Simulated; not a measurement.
How fast does N move in ZrS₂?

The calculation used an electronic-structure code, DFT PBE, scalar-relativistic, plane waves, PAW. (420 eV cutoff, 2×2×2 k-mesh, shifted by half a step, Gaussian smearing of 0.02 eV, collinear spin)

Host crystal, relaxed:

```yaml
crystal:
  lattice:
    - [3.68521, 0.00000, 0.00000]
    - [-1.84260, 3.19148, 0.00000]
    - [0.00000, 0.00000, 6.75791]
  atoms:
    - { symbol: Zr, position: [0.00000, 0.00000, 0.00000] }
    - { symbol: S, position: [0.66667, 0.33333, 0.78568] }
    - { symbol: S, position: [0.33333, 0.66667, 0.21432] }
```

In a supercell of 24 host sites, interstitial N hops to an equivalent place, moving 1.08 Å. Climbing-image nudged elastic band at fixed cell; the order of the saddle wasn't checked, and the small cell leaves errors of about a tenth of an eV.

```
image path (Å) E − E(0) (eV)
    0      0.00          0.000
    1      0.36          0.075
    2      0.73          0.133
    3      1.09          0.075
    4      1.45          0.000
```

Q: What are the barriers forward and back, and what attempt frequency does the shape suggest?

A: Forward 0.13 eV, back 0.13 eV, the ends being level. For a sinusoidal profile E_b sin²(πx/l), with the N atom alone moving, ν = (1/l)√(E_b/2m) = 6.3×10¹² s⁻¹, within an order of magnitude of the customary 10¹³ s⁻¹; a true prefactor needs the vibrations at the minimum and at the saddle.

Q: With ν = 10¹³ s⁻¹, give the forward jump rate along this one path, the wait 1/k for that jump, the diffusivity D ≈ l²k and the distance √(Dt) covered in an hour at 300, 600 and 1000 K, taking the host as solid throughout.

A: k = ν exp(−E_b/k_BT):
```tsv
T (K)	k (1/s)	wait (s)	D (cm²/s)	√(Dt) in 1 h (nm)
300	5.8×10¹⁰	1.7×10⁻¹¹	6.7×10⁻⁶	1.6×10⁶
600	7.6×10¹¹	1.3×10⁻¹²	8.8×10⁻⁵	5.6×10⁶
1000	2.1×10¹²	4.7×10⁻¹³	2.5×10⁻⁴	9.4×10⁶
```

D = l²k holds for six equivalent jumps in three dimensions (z l²k/6) and is a scale otherwise. Long-range transport needs a connected net of such jumps, and traps slow it. D is that of an interstitial already there. An error of 0.1 eV in the barrier changes k by a factor of 48 at 300 K and 3.2 at 1000 K.

Cost: 1 run of about 30 core-minutes, on Arm Neoverse V1 (shared hosts).